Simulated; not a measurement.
Input for the program (plane-wave DFT, PAW):

```yaml
crystal:
  lattice:
    - [9.3713694617, 0.0, 0.0]
    - [0.3011862099, 6.5122427808, 0.0]
    - [0.0, 0.0, 23.6825906248]
  atoms:
    - { symbol: C, position: [0.2442685959, -0.0508401764, 0.5977849458] }
    - { symbol: O, position: [0.2440812837, -0.051613108, 0.6460560173] }
    - { symbol: C, position: [0.7597344489, 1.19012582, 0.5968554666] }
    - { symbol: O, position: [0.7617936464, 1.1427438445, 0.6434839869] }
basis:
  ecutwfc: 420
kpoints:
  mp_grid: { grid: [2, 3, 1] }
hamiltonian:
  xc: pbe
  dispersion: d3bj
scf:
  occupations: { method: gaussian, width: 0.1 }
output:
  forces: true
  eigenvalues: true
  write_density: true
  volumetric_format: npy
efield:
  axis: 3
  dipole_correction: true
  ramp_width: 0.04
```

Command:
```bash
dft run input.yaml --threads 4 --pin off --max-ram 10240MiB --backend cpu --events-out ev --progress --plain --runs-dir out
```

Method: DFT PBE+D3(BJ), scalar-relativistic, plane waves, PAW.

From the run's log, abridged:

```
Pseudopotentials: kind: paw
Pseudopotential: C, paw, valence charge 4, recommended cutoff 420 eV (normal)
Pseudopotential: O, paw, valence charge 6, recommended cutoff 420 eV (normal)
Functional definition: PBE
Crystal: 4 atoms, lattice volume = 1445.316 Å³
Basis set: ecut = 420 eV, 28283 PW (Γ), exchange–correlation on 128×90×320 points (8 copies of the dense FFT grid, shifted against one another)
Bands: 14, of which v1, the nominal top of the filled ones, is band 10 counted from 1 (9 counted from 0)
Symmetry: 1 space group operations
Space group: P1 (ITA 1), of the structure as read, at distance tolerance 1.1e-4 Å
k-points: 4 of 6 (time reversal used)
Initial density: superposition of atomic densities (neutral atoms: chi_scale 0, normalization atom), corrected by the library's trained network
Initial wavefunctions: pseudopotential atomic-orbital guess
Functional: x = pbe(κ = 0.804, μ = 0.21951497), c = pbe(β = 0.06672455)
SCF iter   1: F=—  HF=-1633.236462 eV  |F-HF|=—  |Δ(HF+E_count)|=         —  Δρ=1.82e-3  dr2=4.47e-2  ethr=1.77e-3  p=-0.047 e·Å  D=-5.85e-3 V/Å  ΔV_dip=0.14 eV  dr2_dipole=2.03e-3  V_vac-E_F(+/−)=5.87/5.73 eV  ⟨swp⟩=6.2  Hψ=330  notcnv=0
efield: sawtooth ramp at fractional position 0.1015 (placed from the atoms, in the widest stretch of the axis that holds none; the zero of the levels goes with the place), width 0.0400; the density the first Hamiltonian is built on has a dipole p = -0.047 e·Å; the dipole correction subtracts the counter field D = -5.85e-3 V/Å, which shifts the + side's vacuum level by +0.14 eV against the − side's; the planar-averaged density in the ramp window peaks in size at 2.2e-7 e/Å³
SCF iter   2: F=—  HF=-1633.246595 eV  |F-HF|=—  |Δ(HF+E_count)|=   1.01e-2  Δρ=1.83e-3  dr2=4.69e-2  ethr=2.24e-4  p=0.039 e·Å  D=4.91e-3 V/Å  ΔV_dip=-0.12 eV  dr2_dipole=1.34e-4  V_vac-E_F(+/−)=5.74/5.86 eV  ⟨swp⟩=2.0  Hψ=144  notcnv=0
SCF iter   3: F=—  HF=-1633.238052 eV  |F-HF|=—  |Δ(HF+E_count)|=   8.54e-3  Δρ=3.80e-4  dr2=1.53e-3  ethr=2.24e-4  p=0.022 e·Å  D=2.72e-3 V/Å  ΔV_dip=-0.06 eV  dr2_dipole=1.58e-4  V_vac-E_F(+/−)=5.79/5.85 eV  ⟨swp⟩=3.0  Hψ=112  notcnv=0
SCF iter   4: F=—  HF=-1633.240910 eV  |F-HF|=—  |Δ(HF+E_count)|=   2.86e-3  Δρ=6.92e-5  dr2=3.78e-5  ethr=7.66e-6  p=0.057 e·Å  D=7.13e-3 V/Å  ΔV_dip=-0.17 eV  dr2_dipole=1.98e-6  V_vac-E_F(+/−)=5.74/5.91 eV  ⟨swp⟩=3.0  Hψ=79  notcnv=0
SCF iter   5: F=—  HF=-1633.241208 eV  |F-HF|=—  |Δ(HF+E_count)|=   2.97e-4  Δρ=2.39e-5  dr2=5.23e-6  ethr=1.89e-7  p=0.062 e·Å  D=7.74e-3 V/Å  ΔV_dip=-0.18 eV  dr2_dipole=2.79e-8  V_vac-E_F(+/−)=5.73/5.92 eV  ⟨swp⟩=2.2  Hψ=94  notcnv=0
SCF iter   6: F=—  HF=-1633.241235 eV  |F-HF|=—  |Δ(HF+E_count)|=   2.75e-5  Δρ=2.64e-5  dr2=9.69e-6  ethr=2.61e-8  p=0.062 e·Å  D=7.81e-3 V/Å  ΔV_dip=-0.18 eV  dr2_dipole=1.17e-9  V_vac-E_F(+/−)=5.73/5.92 eV  ⟨swp⟩=2.0  Hψ=96  notcnv=0
SCF iter   7: F=-1633.241235 eV  HF=-1633.241235 eV  |F-HF|=1.80e-8  |Δ(HF+E_count)|=   5.49e-7  Δρ=2.78e-6  dr2=4.69e-8  ethr=5.00e-10  p=0.063 e·Å  D=7.83e-3 V/Å  ΔV_dip=-0.19 eV  dr2_dipole=4.68e-11  V_vac-E_F(+/−)=5.73/5.92 eV  ⟨swp⟩=6.0  Hψ=355  notcnv=0
SCF 1 converged in 7 iterations: F = -1633.241235 eV  dr2 = 4.69e-8
SCF converged after 7 iterations
Free energy (F): -1633.241235 eV
Harris-Foulkes:  -1633.241235 eV  (|F-HF|=1.80e-8)
Internal energy: -1633.241235 eV  (E = F + TS)
E sigma→0 (E₀):  -1633.241235 eV
Fermi energy:    -5.508851 eV
Dipole field:    D = 0.007827 V/Å  (p = 0.062515 e·Å, saw-weighted, corrected)
Work function:   Φ+ = 5.7313 eV   Φ− = 5.9167 eV
Levels:          The Fermi level and band energies are counted from a zero that moves with the ramp; work functions are not
--- Per-component energies (eV) ---
  E_band       = -299.581142
  E_kinetic    = 504.837702
  E_local      = -4013.865087  (includes V_loc(G=0)·N_el)
  E_nonlocal   = 155.282484
  E_hartree    = 1715.427835
  E_xc         = -234.112892
  E_vxc        = -293.924410  (∫ρ·V_xc dr)
  E_paw        = -512.973027  (= ΣΔE_a)
  E_vpaw       = -82.757486  (= ΣTr[D̂ρ^β])
  E_aug_tail   = 0.004871  (compensation charges beyond the density's cutoff)
  E_efield     = 0.000245  (sawtooth field / dipole correction)
  E_vefield    = -0.015579  (∫n·V_field dr)
  E_ewald      = 752.191753
  E_disp       = -0.035117  (pairwise vdW)
  E_smearing   =  0.000000  (= −TS)
--- Forces (eV/Å), atoms counted from 1 ---
  atom   1  C     -0.00416660    -0.00117444     0.87052424
  atom   2  O      0.00076247     0.00485185    -0.87004174
  atom   3  C      0.00724122    -0.32899665     1.18239915
  atom   4  O     -0.00383854     0.32530830    -1.18299816
--- Band table (eV) ---
  k-point 0: bands = ["-28.9588", "-28.9100", "-13.9788", "-13.9736", "-11.5744", "-11.5582", "-11.5282", "-11.5191", "-8.9208", "-8.8706", "-2.1495", "-1.9898", "-1.9478", "-1.8548"]
  k-point 1: bands = ["-28.9588", "-28.9100", "-13.9787", "-13.9736", "-11.5738", "-11.5600", "-11.5298", "-11.5191", "-8.9162", "-8.8696", "-2.1262", "-2.0394", "-1.9915", "-1.8672"]
  k-point 2: bands = ["-28.9588", "-28.9100", "-13.9775", "-13.9748", "-11.5656", "-11.5591", "-11.5290", "-11.5260", "-8.9034", "-8.8878", "-2.0620", "-2.0249", "-1.9526", "-1.9252"]
  k-point 3: bands = ["-28.9588", "-28.9100", "-13.9775", "-13.9748", "-11.5659", "-11.5608", "-11.5297", "-11.5266", "-8.9008", "-8.8848", "-2.0904", "-2.0701", "-1.9498", "-1.9226"]
```

The calculation finished and met its thresholds.

Time: 2.6 s on 4 threads of Arm Neoverse V2, with other jobs on the host, peak memory 1.1 GiB.